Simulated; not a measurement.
Several faces are cut from this relaxed crystal of Hf2Si:

Space group I4/mcm (No. 140). a = 6.584 Å, b = 6.584 Å, c = 5.193 Å, α = 90.00°, β = 90.00°, γ = 90.00°
```tsv
atom	site	symmetry	x	y	z
Hf	8h	m.2m	0.1569	0.3431	0.5000
Si	4a	422	0.0000	0.0000	0.7500
```

Miller indices refer to the conventional cell, a = 6.584 Å, b = 6.584 Å, c = 5.193 Å, α = 90.00°, β = 90.00°, γ = 90.00°.

Method: DFT PBE, scalar-relativistic, plane waves, PAW. Cutoff 420 eV, Γ-centred meshes, Gaussian smearing of 0.10 eV, no spin polarisation.

All atoms of each slab relax at the bulk's in-plane cell, with a dipole correction; γ is the mean of a slab's two faces. Bonds are neighbours within 10 % of the shortest distances in the bulk.

(1) How do these faces compare: (100), ending in Si and Hf; (110), ending in Hf; (211), ending in HfSi?

Faces whose slabs rebuild by over 0.8 Å, distort in their middle or lose their symmetry through the k mesh, and polar cuts of insulators, are left out. Of the terminations computed for a plane the cheapest is shown.

The slabs are thin, so differences under about 0.05 J/m² or 0.1 eV aren't settled, and faces are 1×1 cells, without the reconstructions that some real ones have. Spin-orbit coupling is left out, which matters for the bands of heavy elements. Hf2Si comes from a database of computed cells and wasn't matched to a measured crystal.

## Answers

(1) 
| face | planes | thickness (Å) | area (Å²) | cut bonds per Å² | γ as cut (J/m²) | γ relaxed (J/m²) | work function, top (eV) |
| --- | --- | --- | --- | --- | --- | --- | --- |
| (100), ending in Si and Hf | 12 | 12.1 | 34.19 | 0.292 | 2.62 | 2.58 | 4.52 |
| (110), ending in Hf | 12 | 12.5 | 24.18 | 0.207 | 2.56 | 2.45 | 3.18 |
| (211), ending in HfSi | 12 | 9.0 | 43.94 | 0.228 | 2.16 | 2.10 | 4.15 |

The count of cut bonds doesn't pick the cheapest face here.

The (211) face is the cheapest of the three, and since the order is already present in the unrelaxed cuts, relaxation doesn't create it. (110) cuts the fewest bonds per area yet costs more than (211), so the bonds are evidently not of equal strength. The Si chains run along c, parallel to (100) and (110), and only (211) crosses them. Its low energy suggests that the stretched Si–Si links contribute less to cohesion than the Hf–Si and Hf–Hf bonding, though the bond count doesn't separate these contributions.

The work function follows a different order, with (110) lowest at 3.18 eV. Hf is more electropositive than Si, so an outer Hf layer that gives up charge to the Si beneath it probably forms a dipole that lowers the barrier to emission. The higher value on (100) would fit a Si-ended top side. Because that slab pairs a Si end with a Hf end, its mean energy doesn't show which of the two is cheaper.

Wall-clock times, where recorded: PBE cell relaxation (3 runs, 6 atoms), 38 to 68 s each; PBE single point (6 runs, 6 to 24 atoms), 7.9 s to 3.7 min each; PBE relaxation (3 runs, 18 to 24 atoms), 9.1 to 20 min each. They ran on 4 to 8 threads of Arm Neoverse V1. Launch command of the longest: `dft run input.yaml --threads 8 --pin off --max-ram 15360MiB --backend cpu --events-out ev --progress --plain --runs-dir out`. This isn't a like-for-like benchmark. The hosts were shared with other jobs. The program was a development build.
